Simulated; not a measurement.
## Run times of several calculations on Mo2C

Cell: 12 atoms, space group Pbcn, a = 4.735 Å, b = 6.025 Å, c = 5.210 Å, α = 90.00°, β = 90.00°, γ = 90.00°.

All runs are DFT with the program on 1 thread of Intel Xeon 6975P-C (Granite Rapids) (x86_64; 16 cores open to the job, memory cap 3.0 GiB, no GPU), a shared host.

Q: Rank the runs by wall time, shortest first.
A. single point at relaxed positions, PBE with spin–orbit coupling, gradients read without the response of the cores, 420 eV, 7×6×7 k-points, smearing 0.05 eV
B. relaxation of the ions, PBE, gradients read without the response of the cores, 420 eV, 7×6×7 k-points, smearing 0.05 eV
C. single point at relaxed positions, r2SCAN, gradients read without the response of the cores, 500 eV, 7×6×7 k-points, smearing 0.05 eV
D. single point, PBE, gradients read without the response of the cores, 420 eV, 7×6×7 k-points, smearing 0.05 eV

A: D (22 s, 0.78 GiB), C (44 s, 1.1 GiB), B (81 s, 0.89 GiB), A (3.5 min, 2.1 GiB).
